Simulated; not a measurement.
Crystal: CdCl2.

```
Cd Cl
1.0
     1.92500    1.11140    5.82000
    -1.92500    1.11140    5.82000
     0.00000   -2.22280    5.82000
Cd Cl
1 2
Direct
  0.00000 0.00000 0.00000
  0.75000 0.75000 0.75000
  0.25000 0.25000 0.25000
```

Base run:

| Quantity | Value |
| --- | --- |
| Program | unnamed code |
| Functional | PBEsol |
| Potentials or basis | all-electron LAPW, non-relativistic |
| Cutoff | 213 eV (chosen from the basis error) |
| Basis error allowed | 0.002 eV/atom |
| k mesh | 8 × 8 × 8 |
| Occupations | fermi-dirac, width 0.05 eV |
| Spin | no spin polarisation |

Its results: band gap on the k mesh 3.79 eV, indirect (least direct gap 3.94 eV); pressure -0.3 GPa; largest force 0.202 eV/Å.

Problem. The run is repeated on the same cell with these changes: potentials or basis from all-electron LAPW, non-relativistic to all-electron LAPW, inner shells corrected to Dirac's equation. What comes out?

Solution. Band gap on the k mesh 3.27 eV, indirect (least direct gap 3.49 eV); pressure -1.3 GPa; largest force 0.317 eV/Å.

Caveats: the cell's inner coordinates are idealised or old, which leaves forces on the atoms; relativity is left out, which matters for the heavier elements (some runs).

A k mesh can miss the band edges.

Cost: of two timed runs behind this (PBEsol band structure; inputs of 3 atoms), the shorter needed 27 s of wall time and the longer 29 s, on 2 threads of Intel Xeon at 2.5 GHz (Skylake/Cascade Lake). Launch command: `dft run input.yaml --threads 2 --pin off --max-ram 8192MiB --backend cpu --events-out ev --progress --plain --runs-dir out`. The hosts were shared, and the program was a development build.
